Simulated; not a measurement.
# TaAl3: response to strain

TaAl3 is deformed so: equal xy, yz and zx engineering shear strains of +1 %. What stress and forces result, by LAPW and PAW?

Program: an electronic-structure code. Level of theory: DFT LDA, scalar-relativistic. These are calculated values, not measurements.

4 further runs of the same task are left out: 4 that didn't finish. Runs told in other sessions of the task aren't counted.

### 1 The starting structure

It takes space group I4/mmm (No. 139, tetragonal). The conventional cell has a = 3.841 Å, b = 3.841 Å, c = 8.540 Å, α = 90.00°, β = 90.00°, γ = 90.00°. Around Ta (site symmetry 4/mmm) lie 12 Al at 2.72 to 2.87 Å. Al (site symmetry 4/mmm) is surrounded by 4 Ta at 2.72 Å and 8 Al at 2.87 Å. Al (site symmetry -4m2) is surrounded by 8 Al at 2.72 to 2.87 Å and 4 Ta at 2.87 Å.

Coordinates:

```cif
data_structure
_symmetry_space_group_name_H-M 'P 1'
_symmetry_Int_Tables_number 1
_cell_length_a 5.0607
_cell_length_b 5.0607
_cell_length_c 5.0607
_cell_angle_alpha 135.393
_cell_angle_beta 135.393
_cell_angle_gamma 64.920
_cell_volume 63.00
loop_
_atom_site_label
_atom_site_type_symbol
_atom_site_fract_x
_atom_site_fract_y
_atom_site_fract_z
_atom_site_occupancy
Ta1 Ta 0.50000 0.50000 0.00000 1
Al1 Al 0.00000 0.00000 0.00000 1
Al2 Al 0.75000 0.25000 0.50000 1
Al3 Al 0.25000 0.75000 0.50000 1
```

Atoms are numbered in the order of the input: Ta1, Al2, Al3, Al4.

### 2 After the deformation

Space group I4/mmm before, C2/m after.

### 3 Full-potential LAPW

The input, input.yaml:

```yaml
crystal:
  lattice:
    - [-1.8896465, 1.9323475, 4.2701]
    - [1.9323475, -1.8896465, 4.2701]
    - [1.9088525, 1.9088525, -4.250894]
  atoms:
    - { symbol: Ta, position: [0.5, 0.5, 0.0] }
    - { symbol: Al, position: [0.0, 0.0, 0.0] }
    - { symbol: Al, position: [0.75, 0.25, 0.5] }
    - { symbol: Al, position: [0.25, 0.75, 0.5] }
kpoints:
  mp_grid: { grid: [15, 15, 15] }
  band_path:
    path:
      - [0.0, 0.0, 0.0]
      - [0.5, 0.5, -0.5]
      - [0.8949298821, 0.1050701179, -0.5]
      - [0.1050701179, -0.1050701179, -0.5]
      - [0.0, 0.0, -0.5]
      - [0.0, 0.0, 0.0]
      - [0.5, -0.5, 0.0]
      - [0.5, 0.0, -0.5]
      - [0.0, 0.0, 0.0]
    npoints: 5
scf:
  occupations: { method: fermi_dirac, width: 0.05 }
hamiltonian:
  xc: lda
  pseudopotentials: { kind: all_electron, lapw: { basis_error: 0.001 } }
output:
  forces: true
  stress: true
  eigenvalues: true
```

The run is started by

```
dft run input.yaml --threads 1 --pin off --max-ram 4096MiB --backend cpu --events-out ev --progress --plain --runs-dir out
```

### 4 PAW on the default files

The input, input.yaml:

```yaml
crystal:
  lattice:
    - [-1.8896465, 1.9323475, 4.2701]
    - [1.9323475, -1.8896465, 4.2701]
    - [1.9088525, 1.9088525, -4.250894]
  atoms:
    - { symbol: Ta, position: [0.5, 0.5, 0.0] }
    - { symbol: Al, position: [0.0, 0.0, 0.0] }
    - { symbol: Al, position: [0.75, 0.25, 0.5] }
    - { symbol: Al, position: [0.25, 0.75, 0.5] }
kpoints:
  mp_grid: { grid: [15, 15, 15] }
scf:
  occupations: { method: fermi_dirac, width: 0.05 }
hamiltonian:
  xc: lda
  pseudopotentials: { kind: paw }
output:
  forces: true
  stress: true
  eigenvalues: true
  efg: { contact_densities: true }
  write_density: true
  write_potential: true
  elf: true
  volumetric_format: npy
```

(Steps that only read results are left out.)

**Question.** What will these runs give? Wanted: pressure; largest shear or deviatoric stress.

**Answer**, as computed:

```
                                 quantity                      value
                                 pressure  LAPW -4.83, PAW -4.72 GPa
largest shear or deviatoric stress (LAPW)                   1.29 GPa
```

The largest part of the stress beyond the pressure is 1.29 GPa in size, in the xy component; the atoms are carried along and not relaxed. No run of the undeformed cell stands beside it, so pressure and stress hold what the given cell had before the change, as far as its symmetry allows. PAW: stress within 0.12 GPa of LAPW, forces within 1 meV/Å. Spin-orbit coupling is left out, though the cell holds Ta; in elements this heavy it can shift bands and gaps by tenths of an eV.

Cost: of two timed runs behind this (inputs of 4 atoms), the shorter took 69 s of wall time and the longer 9.5 min, on one thread of Arm Neoverse V1. The hosts were shared, and the program was a development build.
